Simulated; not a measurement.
Al2Te3 (Cc) from a database structure: a relaxation of cell and atoms (PBEsol). The input holds the cell as the database lists it.

```yaml
crystal:
  lattice:
    - [6.4197059096, -3.67633044, 0.0]
    - [6.4197059096, 3.67633044, 0.0]
    - [-4.0985960861, 0.0, 6.9384249777]
  atoms:
    - { symbol: Al, position: [0.98612463, 0.17824044, 0.50410638] }
    - { symbol: Al, position: [0.67803628, 0.80893535, 0.49492463] }
    - { symbol: Al, position: [0.17824044, 0.98612463, 0.00410638] }
    - { symbol: Al, position: [0.80893535, 0.67803628, 0.99492463] }
    - { symbol: Te, position: [0.13234635, 0.29932794, 0.88807882] }
    - { symbol: Te, position: [0.78197316, 0.97787546, 0.87897262] }
    - { symbol: Te, position: [0.45103072, 0.62270567, 0.85896755] }
    - { symbol: Te, position: [0.29932794, 0.13234635, 0.38807882] }
    - { symbol: Te, position: [0.97787546, 0.78197316, 0.37897262] }
    - { symbol: Te, position: [0.62270567, 0.45103072, 0.35896755] }
kpoints:
  mp_grid: { grid: [4, 4, 4] }
hamiltonian:
  xc: pbesol
scf:
  occupations: { method: fermi_dirac, width: 0.03 }
relax:
  f_tol: 0.01
  cell: {}
  max_steps: 120
```

The trajectory has 6 recorded frames, each with fractional positions and then forces in eV/Å along x, y and z. The last, and any step after a large change of cell, is solved on a basis re-selected at its cell; pressure is positive in compression.

Step 1: energy 0.0 meV/atom from step 1, largest force component 0.100 eV/Å, pressure -0.67 GPa; a = 7.398 Å, b = 7.398 Å, c = 8.059 Å, α = 116.19°, β = 116.19°, γ = 59.60°
```
Al 0.9861 0.1782 0.5041    -0.020  -0.024  -0.015
Al 0.6780 0.8089 0.4949     0.004  -0.006  -0.010
Al 0.1782 0.9861 0.0041    -0.020   0.024  -0.015
Al 0.8089 0.6780 0.9949     0.004   0.006  -0.010
Te 0.1323 0.2993 0.8881     0.071  -0.050   0.072
Te 0.7820 0.9779 0.8790     0.030   0.100   0.053
Te 0.4510 0.6227 0.8590    -0.085  -0.029  -0.100
Te 0.2993 0.1323 0.3881     0.071   0.050   0.072
Te 0.9779 0.7820 0.3790     0.030  -0.100   0.053
Te 0.6227 0.4510 0.3590    -0.085   0.029  -0.100
```

Step 2 (rejected): energy +1.8 meV/atom from step 1, largest force component 0.288 eV/Å, pressure +0.55 GPa; a = 7.222 Å, b = 7.222 Å, c = 7.815 Å, α = 116.50°, β = 116.50°, γ = 59.49°
```
Al 0.9861 0.1768 0.5038     0.003  -0.077   0.102
Al 0.6769 0.8046 0.4926     0.074   0.078   0.078
Al 0.1768 0.9861 0.0038     0.003   0.077   0.102
Al 0.8046 0.6769 0.9926     0.074  -0.078   0.078
Te 0.1557 0.3031 0.8993    -0.128   0.199  -0.288
Te 0.7632 0.0016 0.8870    -0.048  -0.185  -0.068
Te 0.4423 0.6065 0.8424     0.098   0.022   0.176
Te 0.3031 0.1557 0.3993    -0.128  -0.199  -0.288
Te 0.0016 0.7632 0.3870    -0.048   0.185  -0.068
Te 0.6065 0.4423 0.3424     0.098  -0.022   0.176
```

Task: How does the relaxation go on, and where does it end?

Result:
Step 3: energy -6.4 meV/atom from step 1, largest force component 0.046 eV/Å, pressure -0.06 GPa; a = 7.297 Å, b = 7.297 Å, c = 7.953 Å, α = 116.14°, β = 116.14°, γ = 59.61°
```
Al 0.9870 0.1766 0.5038     0.000   0.005  -0.005
Al 0.6778 0.8078 0.4949    -0.004  -0.006   0.017
Al 0.1766 0.9870 0.0038     0.000  -0.005  -0.005
Al 0.8078 0.6778 0.9949    -0.004   0.006   0.017
Te 0.1409 0.3014 0.8907     0.033  -0.015   0.000
Te 0.7731 0.9890 0.8825    -0.010   0.046  -0.002
Te 0.4475 0.6155 0.8530    -0.019  -0.006  -0.010
Te 0.3014 0.1409 0.3907     0.033   0.015   0.000
Te 0.9890 0.7731 0.3825    -0.010  -0.046  -0.002
Te 0.6155 0.4475 0.3530    -0.019   0.006  -0.010
```

Step 4: energy -6.6 meV/atom from step 1, largest force component 0.040 eV/Å, pressure -0.02 GPa; a = 7.257 Å, b = 7.257 Å, c = 7.951 Å, α = 116.10°, β = 116.10°, γ = 59.93°
```
Al 0.9888 0.1742 0.5020     0.002  -0.012  -0.008
Al 0.6784 0.8080 0.4957    -0.013   0.001  -0.016
Al 0.1742 0.9888 0.0020     0.002   0.012  -0.008
Al 0.8080 0.6784 0.9957    -0.013  -0.001  -0.016
Te 0.1420 0.3032 0.8888    -0.011  -0.006   0.025
Te 0.7666 0.9944 0.8828     0.040  -0.032   0.024
Te 0.4463 0.6145 0.8556    -0.018  -0.001  -0.025
Te 0.3032 0.1420 0.3888    -0.011   0.006   0.025
Te 0.9944 0.7666 0.3828     0.040   0.032   0.024
Te 0.6145 0.4463 0.3556    -0.018   0.001  -0.025
```

Step 5: energy -6.7 meV/atom from step 1, largest force component 0.010 eV/Å, pressure 0.00 GPa; a = 7.262 Å, b = 7.262 Å, c = 7.944 Å, α = 116.08°, β = 116.08°, γ = 59.82°
```
Al 0.9886 0.1754 0.5027    -0.010   0.004  -0.007
Al 0.6777 0.8075 0.4957     0.006  -0.008   0.003
Al 0.1754 0.9886 0.0027    -0.010  -0.004  -0.007
Al 0.8075 0.6777 0.9957     0.006   0.008   0.003
Te 0.1426 0.3031 0.8898     0.000  -0.005   0.004
Te 0.7691 0.9927 0.8833     0.000  -0.003  -0.002
Te 0.4458 0.6140 0.8535     0.004  -0.003   0.002
Te 0.3031 0.1426 0.3898     0.000   0.005   0.004
Te 0.9927 0.7691 0.3833     0.000   0.003  -0.002
Te 0.6140 0.4458 0.3535     0.004   0.003   0.002
```

Step 6: energy -6.5 meV/atom from step 1, largest force component 0.010 eV/Å, pressure -0.01 GPa; a = 7.262 Å, b = 7.262 Å, c = 7.944 Å, α = 116.08°, β = 116.08°, γ = 59.82°
```
Al 0.9886 0.1754 0.5027    -0.010   0.004  -0.007
Al 0.6777 0.8075 0.4957     0.006  -0.008   0.003
Al 0.1754 0.9886 0.0027    -0.010  -0.004  -0.007
Al 0.8075 0.6777 0.9957     0.006   0.008   0.003
Te 0.1426 0.3031 0.8898     0.000  -0.005   0.004
Te 0.7691 0.9927 0.8833     0.000  -0.003  -0.002
Te 0.4458 0.6140 0.8535     0.004  -0.003   0.002
Te 0.3031 0.1426 0.3898     0.000   0.005   0.004
Te 0.9927 0.7691 0.3833     0.000   0.003  -0.002
Te 0.6140 0.4458 0.3535     0.004   0.003   0.002
```

The walk took 5 steps and changed the volume by -4.7 %. The last SCF, on a fresh basis, lies 6.5 meV an atom below the first. Final cell: it is monoclinic, Cc (No. 9); a = 12.590 Å, b = 7.242 Å, c = 7.944 Å, β = 120.5° in the conventional setting, 31.21 Å³ an atom. Around Al lie 4 Te at 2.55–2.67 Å; around Al lie 4 Te at 2.56–2.68 Å; around Te lie 3 Al at 2.66–2.68 Å; around Te lie 3 Al at 2.65–2.68 Å; around Te lie 2 Al at 2.55–2.56 Å.

Command: `dft run input.yaml --threads 4 --pin off --max-ram 4608MiB --backend cpu --events-out ev --progress --plain --runs-dir out`.

Task: What wall time did it need on 4 threads of Arm Neoverse V2 (shared host), and how much host memory at the peak?

Result: About 55 s, with a peak of 1 GiB.

(Simulation; spin polarisation is off.)
